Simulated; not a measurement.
**NaH: from supercell energies to defect levels (Na on the H site)**

These are results of an electronic-structure code, DFT PBE, scalar-relativistic, plane waves, PAW, not measurements. Settings: 420 eV cutoff, 2×2×2 k-mesh, shifted by half a step, Gaussian smearing of 0.01 eV, collinear spin in charge +1, -1 alone.

Host crystal, relaxed:

```
Na H
1.0
     0.00000    2.41545    2.41545
     2.41545    0.00000    2.41545
     2.41545    2.41545    0.00000
Na H
1 1
Direct
  0.00000 0.00000 0.00000
  0.50000 0.50000 0.50000
```

The Na on the H site was set at (0.500, 0.500, 0.500) of the host cell, in a supercell of 32 sites (451 Å³), relaxed at fixed cell in each charge q. The host's Kohn–Sham gap is 3.76 eV and its static dielectric constant 10.1 (mean). For each charge: the supercell's free energy over the neutral one with q electrons exchanged at the valence band top, F(q) − F(0) + qE_v; the image-charge term; and the term that aligns the potential far from the defect with the host's.

```
 q F(q) − F(0) + qE_v (eV) image charge (eV) alignment (eV)
+1                   -2.904              0.268           0.298
 0                    0.000              0.000           0.000
-1                    4.473              0.268          -0.329
```

Question: Add the terms and find the levels between neighbouring charges, ε(q/q′) = [A(q′) − A(q)]/(q − q′), with and without the two corrections.

Answer: A(q): -2.338 eV for +1, 0.000 eV for 0, 4.412 eV for -1.
| level | corrected (eV over E_v) | uncorrected (eV) |
| --- | --- | --- |
| (+1/0) | 2.34 | 2.90 |
| (0/-1) | 4.41 | 4.47 |

As a check, a point charge in a simple cubic cell of this volume has q²αe²/(2εL) = 0.263 q² eV (e² = 14.40 eV Å, α = 2.837, L = 7.67 Å); the shape of the real cell can change it somewhat. The term grows as q², so it pushes donor levels down and acceptor levels up. The program doubts the alignment for q = +1, -1, so levels beside it are uncertain by about that term.

Question: Which of these charges is lowest with the Fermi level at the valence band top, at mid-gap and at the conduction band bottom?

Answer: The line A(q) + qE_F that lies lowest gives the charge: +1 at E_F = 0.00 eV, +1 at E_F = 1.88 eV, 0 at E_F = 3.76 eV. (0/-1) falls outside this Kohn–Sham gap, so the change of charge isn't reached within it; the real gap is usually wider and may hold a localised level, while a level that comes from a carrier in the host's bands only marks the band edge and moves with it. In charge -1 the cell has partly filled levels, from a carrier spread over the host's bands, a defect level that the small cell broadens into a band, or a degenerate defect level that the symmetric start can't split, so the levels beside it are doubtful. In charge -1 the extra carrier may sit in the host's bands, sampled away from their edge; a term of -0.63 eV would put the level beside it at that edge (it also undoes corrections that don't apply to a spread carrier) and isn't included above. Charges beyond those computed could lie lower near the band edges.

Question: The neutral defect forms at 3.49 eV with atoms taken from and returned to the elements. What are the formation energies at those three Fermi levels, and what share of sites would hold the defect at 1200 K with E_F at mid-gap, if the host still stood at that temperature?

Answer: E_f = E_f(0) + A(q) + qE_F = 1.15, 3.03, 3.49 eV. In the dilute limit the share is exp(−E_f/k_BT) = exp(−3.031/0.1034) = 1.9×10⁻¹³, leaving out degeneracy and vibrational entropy. Both elements stand at their elemental potentials, a limit that the host or competing compounds often put out of reach. The small cell and the narrow Kohn–Sham gap leave errors of tenths of an eV or more, which change the share by orders of magnitude.

Timing: 6 of the runs behind this took 2.2 to 20 s of wall time each (median 7.9 s), on 1 to 4 threads of Arm Neoverse V1 or Arm Neoverse V2 (where recorded). Of these: PBE single point, 2.5 s on 4 threads; PBE relaxation (3 runs), 12 to 20 s each on 4 threads. Launch command of the longest: `dft run input.yaml --threads 4 --pin off --max-ram 6144MiB --backend cpu --events-out ev --progress --plain --runs-dir out`. The times give a sense of scale, and aren't a controlled comparison. Some machines were shared, and the program was a development build.
